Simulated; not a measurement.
# AlN: what the functional changes, part 2 of 2

Aim: hold the geometry of AlN and change the functional (LDA, PBEsol, r²SCAN), with LAPW and PAW, to see how pressure and electronic structure move. Some runs scale the volume too.

Several functionals; a database cell (COD). Earlier steps stand in the parts before.

### Step 7. PBEsol, PAW

Contents of input.yaml:

```yaml
crystal:
  lattice:
    - [0.0, 1.978, 1.978]
    - [1.978, 0.0, 1.978]
    - [1.978, 1.978, 0.0]
  atoms:
    - { symbol: Al, position: [0.0, 0.0, 0.0] }
    - { symbol: "N", position: [0.5, 0.5, 0.5] }
kpoints:
  mp_grid: { grid: [12, 12, 12] }
  band_path:
    path:
      - [0.0, 0.0, 0.0]
      - [0.5, 0.0, 0.5]
      - [0.625, 0.25, 0.625]
      - [0.375, 0.375, 0.75]
      - [0.0, 0.0, 0.0]
      - [0.5, 0.5, 0.5]
      - [0.5, 0.25, 0.75]
      - [0.5, 0.0, 0.5]
    npoints: 5
scf:
  occupations: { method: fermi_dirac, width: 0.01 }
hamiltonian:
  xc: pbesol
  pseudopotentials: { kind: paw }
output:
  forces: true
  stress: true
  eigenvalues: true
  efg: { contact_densities: true }
```

The log of the run, shortened:

```text
[...]
Pseudopotentials: kind: paw
Pseudopotential: Al, paw, valence charge 3, recommended cutoff 420 eV (normal)
Pseudopotential: N, paw, valence charge 5, recommended cutoff 420 eV (normal)
Functional definition: PBEsol
[...]
Crystal: 2 atoms, lattice volume = 15.478 Å³
Basis set: ecut = 420 eV, 307 PW (Γ), exchange–correlation on 40×40×40 points (8 copies of the dense FFT grid, shifted against one another)
Bands: 8, of which v1, the nominal top of the filled ones, is band 4 counted from 1 (3 counted from 0)
Symmetry: 48 space group operations
Space group: Fm-3m (ITA 225), of the structure as read, at distance tolerance 2.5e-5 Å
k-points: 72 of 1728
[...]
SCF iter   1: F=—  HF=-905.696983 eV  |F-HF|=—  |Δ(HF+E_count)|=         —  Δρ=1.25e-2  dr2=2.24e-2  ethr=1.77e-3  ⟨swp⟩=5.0  Hψ=4144  notcnv=0
[...]
E sigma→0 (E₀):  -905.689738 eV
Fermi energy:    14.614389 eV
[...]
--- Forces (eV/Å), atoms counted from 1 ---
  atom   1  Al    -0.00000000     0.00000000     0.00000000
  atom   2  N      0.00000000    -0.00000000     0.00000000
[...]
--- Stress (GPa, compression-positive) ---
       20.073044       0.000000      -0.000000
       -0.000000      20.073044       0.000000
       -0.000000      -0.000000      20.073044
  P = ⅓ Tr σ = 20.0730 GPa (200.730 kbar)
--- PAW observables at the nuclei: V_zz in 10²¹ V/m², potentials from the cell's mean, atoms counted from 1 ---
  atom   1  Al V_zz =    -0.000000   η = 0.0000   by run symmetry: forbidden
            electrostatic potential = -1235.559478 V   contact ρ = 10037.492576 e/Å³
  atom   2  N  V_zz =    -0.000000   η = 0.0000   by run symmetry: forbidden
            electrostatic potential = -521.230663 V   contact ρ = 1402.094111 e/Å³
--- Band table (eV; the first three rows and the last of 72) ---
  k-point 0: bands = ["-6.0400", "12.1074", "12.1074", "12.1074", "18.7236", "24.2920", "24.2920", "24.2920"]
[...]
```

Wall time 3.3 s (1 thread, shared host).

Result: pressure 20.07 GPa; gap 5.01 eV, indirect from Γ to X.

### Step 8. r²SCAN, LAPW

Changes to input.yaml since step 7:

```diff
@@ -24,4 +24,4 @@
 hamiltonian:
-  xc: pbesol
-  pseudopotentials: { kind: paw }
+  xc: r2scan
+  pseudopotentials: { kind: all_electron, lapw: { basis_error: 0.0005 } }
 output:
@@ -30,2 +30 @@
   eigenvalues: true
-  efg: { contact_densities: true }
```

The log of the run, shortened:

```text
LAPW: plane waves up to 9.883 Å⁻¹, error target 5.0e-4 eV per atom; small_component_spin mean_spin; N in spheres of 0.954 Å, 7 of its electrons in bands, Dirac shells []; Al in spheres of 1.024 Å, 11 of its electrons in bands, Dirac shells []
[...]
[... 3 set-up lines as earlier in the session ...]
Functional definition: r2SCAN
[...]
Crystal: 2 atoms, lattice volume = 15.478 Å³
Basis set: ecut = 372.17235510474984 eV, 259 PW (Γ), exchange–correlation at level 3
Bands: 13, of which v1, the nominal top of the filled ones, is band 9 counted from 1 (8 counted from 0)
[... 2 set-up lines as earlier in the session ...]
k-points: 72 of 1728
[...]
SCF iter   7: F=-8104.377724 eV  HF=-8104.377724 eV  |F-HF|=1.39e-8  |Δ(HF+E_count)|=   1.63e-7  Δρ=5.00e-6  dr2=1.18e-9  dr2_τ=1.04e-9  ethr=8.82e-11  ⟨swp⟩=3.0  Hψ=2841  notcnv=0
[...]
NSCF: frozen V_eff on 36 k-points
SCF converged after 7 iterations
Free energy (F): -8104.377724 eV
[...]
E sigma→0 (E₀):  -8104.377724 eV
Fermi energy:    16.999821 eV
[...]
--- Forces (eV/Å), atoms counted from 1 ---
  atom   1  Al     0.00000000     0.00000000    -0.00000000
  atom   2  N      0.00000000    -0.00000000     0.00000000
[...]
--- Stress (GPa, compression-positive) ---
       19.224206      -0.000000       0.000000
       -0.000000      19.224206       0.000000
        0.000000       0.000000      19.224206
  P = ⅓ Tr σ = 19.2242 GPa (192.242 kbar)
--- Band table (eV; the first three rows and the last of 72) ---
  k-point 0: bands = ["-364.6315", "-91.1831", "-50.8697", "-50.8697", "-50.8697", "-4.9876", "14.0421", "14.0421", "14.0421", "21.5638", "27.2429", "27.2429", "27.2429"]
[...]
```

Run time: 14 s. Hardware: 1 thread, shared host.

Read from it: pressure 19.22 GPa; gap 5.92 eV, indirect from Γ to X.

### Step 9. r²SCAN, PAW

Changes to input.yaml since step 8:

```diff
@@ -25,3 +25,3 @@
   xc: r2scan
-  pseudopotentials: { kind: all_electron, lapw: { basis_error: 0.0005 } }
+  pseudopotentials: { kind: paw }
 output:
@@ -30 +30,2 @@
   eigenvalues: true
+  efg: { contact_densities: true }
```

The log of the run, shortened:

```text
[...]
[... 1 set-up line as earlier in the session ...]
Pseudopotential: Al, paw, valence charge 3, recommended cutoff 500 eV (meta_gga)
Pseudopotential: N, paw, valence charge 5, recommended cutoff 500 eV (meta_gga)
[... 1 set-up line as earlier in the session ...]
[...]
Crystal: 2 atoms, lattice volume = 15.478 Å³
Basis set: ecut = 500 eV, 411 PW (Γ), exchange–correlation on 96×96×96 points (64 copies of the dense FFT grid, shifted against one another)
Bands: 8, of which v1, the nominal top of the filled ones, is band 4 counted from 1 (3 counted from 0)
[... 2 set-up lines as earlier in the session ...]
k-points: 72 of 1728
[...]
SCF iter   1: F=—  HF=-927.949311 eV  |F-HF|=—  |Δ(HF+E_count)|=         —  Δρ=6.87e-3  dr2=6.63e-3  dr2_τ=1.97e-1  ethr=1.77e-3  ⟨swp⟩=5.1  Hψ=4259  notcnv=0
[...]
E sigma→0 (E₀):  -928.093141 eV
Fermi energy:    14.942000 eV
[...]
--- Forces (eV/Å), atoms counted from 1 ---
  atom   1  Al    -0.00000000     0.00000000     0.00000000
  atom   2  N      0.00000000    -0.00000000     0.00000000
[...]
--- Stress (GPa, compression-positive) ---
       19.090654       0.000000       0.000000
       -0.000000      19.090654       0.000000
       -0.000000       0.000000      19.090654
  P = ⅓ Tr σ = 19.0907 GPa (190.907 kbar)
--- PAW observables at the nuclei: V_zz in 10²¹ V/m², potentials from the cell's mean, atoms counted from 1 ---
  atom   1  Al V_zz =    +0.000000   η = 0.0000   by run symmetry: forbidden
            electrostatic potential = -1234.906776 V   contact ρ = 10061.085216 e/Å³
  atom   2  N  V_zz =    -0.000000   η = 0.0000   by run symmetry: forbidden
            electrostatic potential = -521.639135 V   contact ρ = 1408.529970 e/Å³
--- Band table (eV; the first three rows and the last of 72) ---
  k-point 0: bands = ["-7.0144", "11.9912", "11.9912", "11.9912", "19.4692", "25.1314", "25.1314", "25.1314"]
[...]
```

It took 5 s on 1 thread, shared host.

In short: pressure 19.09 GPa; gap 5.90 eV, indirect from Γ to X.

### Step 10. r²SCAN, LAPW, volume × 0.96

Contents of input.yaml:

```yaml
crystal:
  lattice:
    - [0.0, 1.9512669932, 1.9512669932]
    - [1.9512669932, 0.0, 1.9512669932]
    - [1.9512669932, 1.9512669932, 0.0]
  atoms:
    - { symbol: Al, position: [0.0, 0.0, 0.0] }
    - { symbol: "N", position: [0.5, 0.5, 0.5] }
kpoints:
  mp_grid: { grid: [12, 12, 12] }
scf:
  occupations: { method: fermi_dirac, width: 0.01 }
hamiltonian:
  xc: r2scan
  pseudopotentials: { kind: all_electron, lapw: { basis_error: 0.0005 } }
output:
  forces: true
  stress: true
  eigenvalues: true
```

The log of the run, shortened:

```text
LAPW: plane waves up to 10.032 Å⁻¹, error target 5.0e-4 eV per atom; small_component_spin mean_spin; N in spheres of 0.939 Å, 7 of its electrons in bands, Dirac shells []; Al in spheres of 1.012 Å, 11 of its electrons in bands, Dirac shells []
[...]
[... 4 set-up lines as earlier in the session ...]
[...]
Crystal: 2 atoms, lattice volume = 14.859 Å³
Basis set: ecut = 383.43185533997286 eV, 259 PW (Γ), exchange–correlation at level 3
Bands: 13, of which v1, the nominal top of the filled ones, is band 9 counted from 1 (8 counted from 0)
[... 2 set-up lines as earlier in the session ...]
k-points: 72 of 1728
[...]
the basis was enlarged: its passes take 1.3 MiB over the memory plan, 1 of 1 planned eigensolver slots
[...]
SCF iter   7: F=-8104.274848 eV  HF=-8104.274848 eV  |F-HF|=1.46e-8  |Δ(HF+E_count)|=   3.10e-7  Δρ=5.29e-6  dr2=1.32e-9  dr2_τ=9.54e-10  ethr=7.87e-11  ⟨swp⟩=3.0  Hψ=2863  notcnv=0
[...]
SCF converged after 7 iterations
Free energy (F): -8104.274848 eV
[...]
E sigma→0 (E₀):  -8104.274848 eV
Fermi energy:    17.664440 eV
[...]
--- Forces (eV/Å), atoms counted from 1 ---
  atom   1  Al     0.00000000     0.00000000    -0.00000000
  atom   2  N      0.00000000     0.00000000     0.00000000
[...]
--- Stress (GPa, compression-positive) ---
       34.508992      -0.000000       0.000000
       -0.000000      34.508992       0.000000
        0.000000       0.000000      34.508992
  P = ⅓ Tr σ = 34.5090 GPa (345.090 kbar)
--- Band table (eV; the first three rows and the last of 72) ---
  k-point 0: bands = ["-363.8089", "-90.3460", "-50.0298", "-50.0298", "-50.0298", "-4.6851", "14.7465", "14.7465", "14.7465", "22.9330", "28.0844", "28.0844", "28.0844"]
[...]
```

Wall time 10 s (1 thread, shared host).

This run gives: pressure 34.51 GPa; gap on the k mesh 5.84 eV.

### Step 11. r²SCAN, PAW, volume × 0.96

Changes to input.yaml since step 10:

```diff
@@ -14,3 +14,3 @@
   xc: r2scan
-  pseudopotentials: { kind: all_electron, lapw: { basis_error: 0.0005 } }
+  pseudopotentials: { kind: paw }
 output:
@@ -19 +19,2 @@
   eigenvalues: true
+  efg: { contact_densities: true }
```

The log of the run, shortened:

```text
[...]
[... 4 set-up lines as earlier in the session ...]
[...]
Crystal: 2 atoms, lattice volume = 14.859 Å³
Basis set: ecut = 500 eV, 339 PW (Γ), exchange–correlation on 96×96×96 points (64 copies of the dense FFT grid, shifted against one another)
Bands: 8, of which v1, the nominal top of the filled ones, is band 4 counted from 1 (3 counted from 0)
[... 2 set-up lines as earlier in the session ...]
k-points: 72 of 1728
[...]
SCF iter   1: F=—  HF=-927.840825 eV  |F-HF|=—  |Δ(HF+E_count)|=         —  Δρ=6.29e-3  dr2=4.67e-3  dr2_τ=2.19e-1  ethr=1.77e-3  ⟨swp⟩=5.0  Hψ=4304  notcnv=0
[...]
E sigma→0 (E₀):  -927.990697 eV
Fermi energy:    15.525266 eV
[...]
--- Forces (eV/Å), atoms counted from 1 ---
  atom   1  Al    -0.00000000     0.00000000     0.00000000
  atom   2  N      0.00000000    -0.00000000    -0.00000000
[...]
--- Stress (GPa, compression-positive) ---
       34.410561       0.000000       0.000000
       -0.000000      34.410561      -0.000000
        0.000000       0.000000      34.410561
  P = ⅓ Tr σ = 34.4106 GPa (344.106 kbar)
--- PAW observables at the nuclei: V_zz in 10²¹ V/m², potentials from the cell's mean, atoms counted from 1 ---
  atom   1  Al V_zz =    -0.000000   η = 0.0000   by run symmetry: forbidden
            electrostatic potential = -1235.910705 V   contact ρ = 10061.202812 e/Å³
  atom   2  N  V_zz =    -0.000000   η = 0.0000   by run symmetry: forbidden
            electrostatic potential = -522.482627 V   contact ρ = 1408.365335 e/Å³
--- Band table (eV; the first three rows and the last of 72) ---
  k-point 0: bands = ["-6.7904", "12.6146", "12.6146", "12.6146", "20.7549", "25.8880", "25.8880", "25.8880"]
[...]
```

Wall time 4.5 s (1 thread, shared host).

In short: pressure 34.41 GPa; gap on the k mesh 5.82 eV.

### Step 12. Comparison

| run | pressure (GPa) | gap on the k mesh (eV) | SCF cycles, all passes |
| --- | --- | --- | --- |
| LDA, LAPW | 12.45 | 5.09 | 7 |
| LDA, PAW | 12.44 | 5.07 | 6 |
| LDA, LAPW, volume × 1.04 | 0.65 | 4.71 | 7 |
| LDA, PAW, volume × 1.04 | 0.61 | 4.73 | 6 |
| PBEsol, LAPW | 20.00 | 5.03 | 7 |
| PBEsol, PAW | 20.07 | 5.01 | 6 |
| r²SCAN, LAPW | 19.22 | 5.92 | 7 |
| r²SCAN, PAW | 19.09 | 5.90 | 6 |
| r²SCAN, LAPW, volume × 0.96 | 34.51 | 5.84 | 7 |
| r²SCAN, PAW, volume × 0.96 | 34.41 | 5.82 | 7 |

Highest filled and lowest empty level at the labelled points (eV from each run's valence-band top):

```tsv
point	LDA top	LDA bottom	r²SCAN top	r²SCAN bottom	PBEsol top	PBEsol bottom
Γ	0.00	6.74	0.00	7.52	0.00	6.63
X	-2.98	5.09	-3.07	5.92	-3.00	5.03
U	-2.47	6.14	-2.55	7.14	-2.48	6.17
K	-2.47	6.14	-2.55	7.14	-2.48	6.17
Γ	0.00	6.74	0.00	7.52	0.00	6.63
L	-1.20	6.55	-1.27	7.35	-1.21	6.46
W	-4.12	8.63	-4.13	9.80	-4.12	8.75
X	-2.98	5.09	-3.07	5.92	-3.00	5.03
```

### Step 13. Outcome

This closing draws on all 2 parts.

```
                             quantity      value
                 pressure, LDA (LAPW)  12.45 GPa
              pressure, r²SCAN (LAPW)  19.22 GPa
              pressure, PBEsol (LAPW)  20.00 GPa
   pressure, LDA, LAPW, volume × 1.04   0.65 GPa
pressure, r²SCAN, LAPW, volume × 0.96  34.51 GPa
                             gap, LDA    5.09 eV
                          gap, r²SCAN    5.92 eV
                          gap, PBEsol    5.03 eV
```

**Reading.** At the same cell the pressure rises in the order LDA (12.5 GPa) < r²SCAN (19.2 GPa) < PBEsol (20.0 GPa) (LAPW): the lower it is, the smaller the cell that the functional wants. Gaps: PBEsol 5.03, LDA 5.09, r²SCAN 5.92 eV. These are Kohn-Sham gaps; semilocal ones mostly lie below the measured gap. A straight line through the two LDA volumes puts zero pressure near 8.07 Å³/atom. Over the pairs set side by side here (LDA, LDA, PBEsol, r²SCAN, r²SCAN), PAW stays within 0.13 GPa of LAPW.
